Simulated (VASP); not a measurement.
A run of VASP 6.6.1:

The input INCAR:

```
SYSTEM = MgTl
PREC     = Accurate       ! precision mode
ENCUT    = 520            ! plane-wave cutoff, eV
EDIFF    = 1E-6           ! SCF threshold, eV
ISMEAR   = 0              ! smearing method
SIGMA    = 0.1            ! smearing width, eV
LREAL    = .False.        ! projectors in reciprocal space
LASPH    = .True.         ! aspherical terms in the spheres
NELM     = 100            ! most SCF steps
ALGO     = Fast           ! electronic algorithm
ISIF     = 2              ! what is computed and relaxed
LWAVE    = .False.        ! write WAVECAR
LCHARG   = .False.        ! write CHGCAR
GGA      = PS             ! functional
NBANDS   = 14             ! bands
```

File KPOINTS:

```
regular mesh
0
Gamma
  10 10 10
  0 0 0
```

The input POSCAR:

```
MgTl
1.0
    3.6350000000      0.0000000000      0.0000000000
    0.0000000000      3.6350000000      0.0000000000
    0.0000000000      0.0000000000      3.6350000000
Mg Tl
1 1
Direct
    0.0000000000      0.0618982118      0.0000000000
    0.5000000000      0.5000000000      0.5000000000
```

Potentials or basis: VASP PAW PBE potentials, release 64 (Mg, Tl_d).

The run is started by

```console
$ cat potpaw_PBE.64/Mg/POTCAR potpaw_PBE.64/Tl_d/POTCAR > POTCAR
$ mpirun -np 1 vasp_std > vasp.out
```

Hardware: 1 thread of Intel(R) Xeon(R) Platinum 8488C (Sapphire Rapids), with other jobs on the host.

Q: How long does it take, and how much memory?

A: Run time: 34 s on 1 thread of Intel(R) Xeon(R) Platinum 8488C (Sapphire Rapids), on a shared host, peak memory 0.22 GiB. Counts: scf iterations 12, k points 126.
